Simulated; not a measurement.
**A point defect in InP**

All numbers below come from an electronic-structure code, DFT PBE, scalar-relativistic, plane waves, PAW. Settings: 420 eV cutoff, 2×2×2 k-mesh, shifted by half a step, Gaussian smearing of 0.01 eV, collinear spin in charge +1 alone.

Host crystal, relaxed:

```cif
data_structure
_symmetry_space_group_name_H-M 'P 1'
_symmetry_Int_Tables_number 1
_cell_length_a 4.2063
_cell_length_b 4.2063
_cell_length_c 6.9051
_cell_angle_alpha 90.000
_cell_angle_beta 90.000
_cell_angle_gamma 120.000
_cell_volume 105.80
loop_
_atom_site_label
_atom_site_type_symbol
_atom_site_fract_x
_atom_site_fract_y
_atom_site_fract_z
_atom_site_occupancy
In1 In 0.66667 0.33333 0.50017 1
In2 In 0.33333 0.66667 0.00017 1
P1 P 0.66667 0.33333 0.87483 1
P2 P 0.33333 0.66667 0.37483 1
```

Supercell of 48 atoms, rows in host cell vectors: 2 2 1; -2 0 1; 0 -2 1. Atoms relax at the host's cell, keeping the symmetry that the supercell leaves at the site. The cell is small, so energies carry finite-size errors of tenths of an eV. The host's Kohn–Sham gap is 0.50 eV. Atoms are taken from and returned to the elements' standard states. Charged cells are corrected for image charges with the computed static dielectric tensor (mean 14.2) and aligned with the host's potential at far atoms (alignment terms reach 0.05 eV). No band-filling term is added, and the Fermi level counts from the host's valence band top.

Spin-orbit coupling is left out, which matters for the bands and energies of heavy elements. Starting moments were lost in some runs.

The defect is a foreign atom on an In site at (0.667, 0.333, 0.500) of the host cell.

```json
{"charge": "+1", "E_f at the valence band top (eV)": "1.14", "over the neutral state (eV)": "0.22", "moment (μB)": "0.00", "largest move (Å)": "0.05", "atoms near the site": "4 P at 2.63 Å"}
{"charge": "0", "E_f at the valence band top (eV)": "0.92", "over the neutral state (eV)": "0.00", "moment (μB)": "0.00", "largest move (Å)": "0.05", "atoms near the site": "4 P at 2.63 Å"}
```

Among the charges computed the stable one is 0 at the valence band top and stays so across the gap. In charge +1 the extra carrier would gain by moving to a band edge of the host, so it isn't bound in the gap. In charge +1 the cell has partly filled bands: a level of the defect may be part filled, the carrier may sit in the host's bands, or levels may cross between the k points, so transitions that involve it are doubtful.

**Question.** Which element is it? Judge by the nearest distance in charge 0 and covalent radii.
A. Co
B. Fe
C. K
D. Tl
E. S

**Answer.** D. The nearest neighbour is P at 2.63 Å, and the summed covalent radii with P are 2.33 Å for Co, 2.39 Å for Fe, 3.10 Å for K, 2.12 Å for S, 2.52 Å for Tl, so Tl fits best. Bonds can miss such sums by a tenth of an ångström or more.

Time and hardware: 6 of the runs behind this needed 5.6 s to 2.5 min of wall time each (median 32 s), on 1 to 4 threads of Arm Neoverse V1 or Arm Neoverse V2 (where recorded). Of these: PBE single point, 33 s on 4 threads; PBE relaxation (2 runs), 2.2 to 2.5 min each on 4 threads. Launch command of the longest: `dft run input.yaml --threads 4 --pin off --max-ram 6144MiB --backend cpu --events-out ev --progress --plain --runs-dir out`. The times give a sense of scale, and aren't a controlled comparison. Some machines were shared with other jobs. The program was a development build.
